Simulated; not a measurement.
Input of a run:

Contents of input.yaml:

```yaml
crystal:
  lattice:
    - [-1.83855, 1.83855, 3.0941]
    - [1.83855, -1.83855, 3.0941]
    - [1.83855, 1.83855, -3.0941]
  atoms:
    - { symbol: "Y", position: [0.0, 0.0, 0.0] }
    - { symbol: C, position: [0.6049, 0.6049, 0.0] }
    - { symbol: C, position: [0.3951, 0.3951, 0.0] }
hamiltonian:
  xc: r2scan
  pseudopotentials: { kind: paw }
  hubbard: { sites: [{ species: "Y", l: d, u_eff: 6.0 }] }
kpoints:
  mp_grid: { grid: [10, 10, 10] }
scf:
  occupations: { method: fermi_dirac, width: 0.05 }
output:
  forces: true
  stress: true
  eigenvalues: true
  write_density: true
  write_potential: true
  elf: true
  volumetric_format: npy
```

Potentials or basis: built-in PAW.

Command:

```bash
$ dft run input.yaml --threads 2 --pin off --max-ram 5632MiB --backend cpu --events-out ev --progress --plain --runs-dir out
```

(1) What does it give for the largest force?

(2) Predict the pressure.

(3) Estimate the band gap on the k mesh.

## Answers

(1) 0.089 eV/Å.

(2) 6.4 GPa.

(3) none (metal or under the smearing width).

Caveat: U without spin polarisation on a metal has little footing; the PAW data sets come from PBE, with cores solved anew for the run's functional, which leaves a small shift of forces and pressure; the U is typed as a test and isn't derived for this compound.

The r2SCAN+U single point behind this (3 atoms in its input) needed 6.5 s of wall time on 2 threads of Arm Neoverse V1, with a peak memory of 0.54 GiB. The host was shared, and the program was a development build.
